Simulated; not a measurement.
Method: DFT PBE, scalar-relativistic, plane waves, PAW. Settings: cutoff 420 eV, Γ-centred meshes spaced at most about 0.3 Å⁻¹, and about 0.25 Å⁻¹ or finer for metals (2π included), Gaussian smearing. No spin polarisation.

Temperature and zero-point effects are left out.

Two relaxed structures of Hf5Ge3:

A.

```
CELL_PARAMETERS angstrom
-5.30716 5.30716 2.71846
5.30716 -5.30716 2.71846
5.30716 5.30716 -2.71846
ATOMIC_POSITIONS crystal
Hf 0.07867 0.21712 0.29579
Hf 0.71712 0.57867 0.29579
Hf 0.28288 0.42133 0.70421
Hf 0.92133 0.78288 0.70421
Hf 0.57867 0.28288 0.86155
Hf 0.21712 0.92133 0.13845
Hf 0.75000 0.25000 0.50000
Hf 0.25000 0.75000 0.50000
Hf 0.78288 0.07867 0.86155
Hf 0.42133 0.71712 0.13845
Ge 0.25000 0.25000 0.00000
Ge 0.75000 0.75000 0.00000
Ge 0.83736 0.33736 0.17472
Ge 0.16264 0.66264 0.82527
Ge 0.33736 0.16264 0.50000
Ge 0.66264 0.83736 0.50000
```

B.

```
CELL_PARAMETERS angstrom
-3.51286 3.51286 6.23527
3.51286 -3.51286 6.23527
3.51286 3.51286 -6.23527
ATOMIC_POSITIONS crystal
Hf 0.00000 0.00000 0.00000
Hf 0.50000 0.50000 0.00000
Hf 0.00559 0.18941 0.50000
Hf 0.49441 0.99441 0.18382
Hf 0.31059 0.49441 0.50000
Hf 0.68941 0.50559 0.50000
Hf 0.50559 0.00559 0.81618
Hf 0.18941 0.68941 0.18382
Hf 0.99441 0.81059 0.50000
Hf 0.81059 0.31059 0.81618
Ge 0.86093 0.36093 0.22186
Ge 0.13907 0.63907 0.77814
Ge 0.36093 0.13907 0.50000
Ge 0.63907 0.86093 0.50000
Ge 0.75000 0.75000 0.00000
Ge 0.25000 0.25000 0.00000
```

Question: Which form is favoured at zero pressure, and by what margin per atom?

Answer: They are level within the accuracy (2 meV/atom apart, with A the lower in these runs). A has space group I4/mcm (No. 140), 19.1 Å³/atom and no gap on its mesh; B has space group I4/mcm (No. 140), 19.2 Å³/atom and no gap. Counting Ge atoms around Hf (those within 1.25 times the shortest such distance or 1.15 times the sum of covalent radii, 1.27 where that leaves under three; a plus sign parts nearer from farther groups; a slash parts the counts of unlike sites), A has Hf 4/4+2 and B has Hf 5/4+2. Both come from invented guesses. The lowest form computed isn't among them: it has space group P6_3/mcm (No. 193), 19.3 Å³/atom, is reached from a Materials Project cell and lies 47 meV/atom below the best shown.

The k mesh leaves some 4 meV/atom of noise in the energy of each metallic cell. These runs have no spin–orbit coupling, which can matter for Hf. Cells relaxed within their symmetry can be saddle points. Some types were kept out of the candidates beforehand, so the set may lack a known form.
